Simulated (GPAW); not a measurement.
Runs of GPAW 26.7.0 on V. It takes space group Im-3m (No. 229, cubic). The conventional cell has a = 3.029 Å, b = 3.029 Å, c = 3.029 Å, α = 90.00°, β = 90.00°, γ = 90.00°. V (site symmetry m-3m) is surrounded by 8 V at 2.62 Å. 

```tsv
task	level	potentials or basis	U	cell	k mesh	smearing	band path	band points	optimizer	fmax	max steps	gap on the mesh (eV)	pressure (GPa)	moment (μB)
band structure	BP86	PAW data sets generated in the run's folder for this functional, pw	-	as given	10 × 10 × 10	fermi-dirac 0.05 eV	GHNGPH,PN	100	-	-	-	-	-4.6	0.00
relaxation of cell and atoms	PBEsol+D4	PAW data sets generated in the run's folder for this functional, pw	-	relaxed	12 × 12 × 12	fermi-dirac 0.05 eV	-	-	BFGS	0.05 eV/Å	100	none	0.3	0.00
single point	PBE	GPAW PAW data sets (gpaw-data 1.2.1), pw	-	as given	12 × 12 × 12	gaussian 0.013 eV	-	-	-	-	-	none	-4.2	0.10
band structure	PBEsol+U	PAW data sets generated in the run's folder for this functional, pw	V d U = 3 eV	as given	12 × 12 × 12	fermi-dirac 0.05 eV	GHNGPH,PN	80	-	-	-	-	0.9	0.92
single point	PBE	GPAW PAW data sets (gpaw-data 1.2.1), pw	-	as given	12 × 12 × 12	gaussian 0.011 eV	-	-	-	-	-	none	-4.2	0.10
band structure	PBEsol+U	PAW data sets generated in the run's folder for this functional, pw	V d U = 4 eV	as given	12 × 12 × 12	fermi-dirac 0.05 eV	GHNGPH,PN	80	-	-	-	-	(b)	1.47
band structure	BLYP	PAW data sets generated in the run's folder for this functional, pw	-	as given	10 × 10 × 10	fermi-dirac 0.05 eV	GHNGPH,PN	60	-	-	-	-	(a)	0.00
```

Alike in all rows: spin collinear, ferromagnetic start; cutoff (eV) 600.

Task: Estimate the missing entries.

Result: (a) 0.4; (b) 15.9.

Caveats: the U is typed as a test and isn't derived for this compound (some runs); each step starts from the last one's moments, so a moment once lost doesn't come back (some runs); the real-space grid changes only in steps as the cell moves (some runs); pairwise dispersion overbinds metals, which lowers pressure and volume (some runs).

A k mesh can miss the band edges.

A gap of «none» marks a metal or a gap under the smearing width.

Not every run made on this cell is shown here.

Wall-clock times: PBEsol+U band structure (2 runs), 20 to 25 s each; BP86 band structure, 25 s; BLYP band structure, 27 s; PBE single point (2 runs), 29 to 34 s each; PBEsol+D4 cell relaxation, 47 s. They ran on one thread of various Arm Neoverse and Intel Xeon processors. The times give a sense of scale, and aren't a controlled comparison. The hosts were shared with other jobs, which can slow a run.
